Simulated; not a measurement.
# LaTe: levels along high-symmetry lines

```
La Te
1.0
     0.00000    3.24713    3.24713
     3.24713    0.00000    3.24713
     3.24713    3.24713    0.00000
La Te
1 1
Direct
  0.00000 0.00000 0.00000
  0.50000 0.50000 0.50000
```

Atom numbers follow the list: La1, Te2.

The cell is the one relaxed in the Materials Project (mp-1560), not relaxed further here; entries there can be hypothetical.

Spin–orbit coupling is left out, though it moves levels of the heavy atoms by tenths of an eV or more.

All numbers below come from an electronic-structure code, DFT, PBE, all-electron LAPW, scalar-relativistic.

Numerical set-up: a Γ-centred 9×9×9 k mesh, Fermi–Dirac smearing of 0.05 eV, basis error target 1 meV/atom, no spin polarisation.

Points in fractions of the reciprocal vectors of this cell: Γ (0, 0, 0), X (0.5, 0, 0.5), U (0.625, 0.25, 0.625), K (0.375, 0.375, 0.75), L (0.5, 0.5, 0.5), W (0.5, 0.25, 0.75). The path joins them by straight lines in the order Γ–X–U–K–Γ–L–W–X; legs that retrace an earlier one aren't tabulated. Energies are in eV from the Fermi level.

**Question.** Metal or insulator at this level of theory?

**Answer.** No gap opens: metallic or semimetallic.

**Question.** Tabulate bands 24 to 30, counted from the lowest band of the run, along the path.

**Answer.** 
```tsv
k (1/Å)	point	band 24	band 25	band 26	band 27	band 28	band 29	band 30
0.00	Γ	-2.34	-2.34	-2.34	0.00	0.00	0.00	0.62
0.19		-3.10	-2.46	-2.46	-0.25	0.30	0.30	0.67
0.39		-4.04	-2.66	-2.66	-0.73	0.82	0.84	0.84
0.58		-4.31	-2.76	-2.76	-1.16	0.99	1.08	1.10
0.77		-3.97	-2.76	-2.76	-1.45	1.10	1.12	1.19
0.97	X	-3.68	-2.75	-2.75	-1.55	1.13	1.14	1.21
1.04		-3.68	-2.85	-2.79	-1.47	1.13	1.14	1.21
1.10		-3.68	-3.07	-2.88	-1.27	1.12	1.13	1.20
1.17		-3.67	-3.36	-3.02	-1.01	1.10	1.12	1.19
1.24		-3.66	-3.66	-3.18	-0.71	1.07	1.10	1.18
1.31	U	-3.95	-3.63	-3.34	-0.38	1.03	1.07	1.17
1.43		-4.10	-3.61	-3.43	-0.11	0.91	1.11	1.17
1.55		-4.20	-3.58	-3.52	0.28	0.65	1.14	1.16
1.67		-4.20	-3.58	-3.52	0.28	0.65	1.14	1.16
1.78		-4.10	-3.61	-3.43	-0.11	0.91	1.11	1.17
1.90	K	-3.95	-3.63	-3.34	-0.38	1.03	1.07	1.17
2.11		-4.58	-3.69	-3.51	0.63	0.81	0.94	1.13
2.31		-4.62	-3.72	-3.25	0.46	0.69	1.02	1.05
2.52		-4.01	-3.37	-2.87	0.13	0.35	0.85	0.93
2.72		-3.00	-2.75	-2.50	-0.01	0.09	0.30	0.76
2.93	Γ	-2.34	-2.34	-2.34	0.00	0.00	0.00	0.62
3.10		-2.77	-2.57	-2.57	0.01	0.12	0.12	0.83
3.26		-3.62	-3.04	-3.04	0.07	0.41	0.41	1.10
3.43		-4.42	-3.47	-3.47	0.26	0.77	0.77	1.20
3.60		-4.98	-3.76	-3.76	0.56	0.99	0.99	1.23
3.77	L	-5.18	-3.86	-3.86	0.72	1.04	1.04	1.24
3.90		-5.09	-3.82	-3.82	0.69	1.00	1.04	1.23
4.04		-4.83	-3.73	-3.72	0.60	0.84	1.06	1.19
4.18		-4.47	-3.62	-3.60	0.50	0.63	1.11	1.17
4.31		-4.14	-3.55	-3.53	0.44	0.47	1.15	1.16
4.45	W	-3.99	-3.52	-3.52	0.42	0.42	1.17	1.17
4.55		-3.89	-3.60	-3.40	-0.04	0.77	1.16	1.18
4.64		-3.64	-3.62	-3.24	-0.54	0.97	1.15	1.19
4.74		-3.67	-3.25	-3.04	-1.01	1.07	1.14	1.20
4.84		-3.68	-2.90	-2.85	-1.39	1.12	1.14	1.21
4.93	X	-3.68	-2.75	-2.75	-1.55	1.13	1.14	1.21
```

Timing: the run behind this (2 atoms in its input) took 16 s on one thread (processor not recorded). The program was a development build.
